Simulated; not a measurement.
TiAl: the effect of functional

Crystal: TiAl.

```
CELL_PARAMETERS angstrom
3.24141 0.00000 0.00000
0.00000 3.24141 0.00000
0.00000 0.00000 3.24141
ATOMIC_POSITIONS crystal
Ti 0.00000 0.00000 0.00000
Al 0.50000 0.50000 0.50000
```

The cell comes from a database or a generator and needn't be the stable form of this composition.

The cell isn't the ideal one: volume scaled by 1.06.

Alike in all runs:

| Quantity | Value |
| --- | --- |
| Program | unnamed code |
| Task | single point |
| Potentials or basis | all-electron LAPW, scalar-relativistic |
| Basis error allowed | 0.001 eV/atom |
| k mesh | 8 × 8 × 8 |
| Occupations | fermi-dirac, width 0.05 eV |
| Spin | no spin polarisation |

Problem. One run gave: pressure -11.0 GPa. Which functional did it use?
A. PBEsol
B. LDA
C. r2SCAN

Solution. B.

```csv
functional,cutoff,pressure (GPa)
LDA,196 eV (chosen from the basis error),-11.0
PBEsol,195 eV (chosen from the basis error),-8.0
r2SCAN,195 eV (chosen from the basis error),-6.7
```

Runs at the PBE level aren't shown here.

Wall time of the runs with 2 atoms in the input: LDA single point, 12 s; PBEsol single point, 13 s; r2SCAN single point, 18 s. They ran on one thread of Intel Xeon at 2.5 GHz (Skylake/Cascade Lake). This isn't a like-for-like benchmark. The hosts were shared, so the times are rough. The program was a development build.
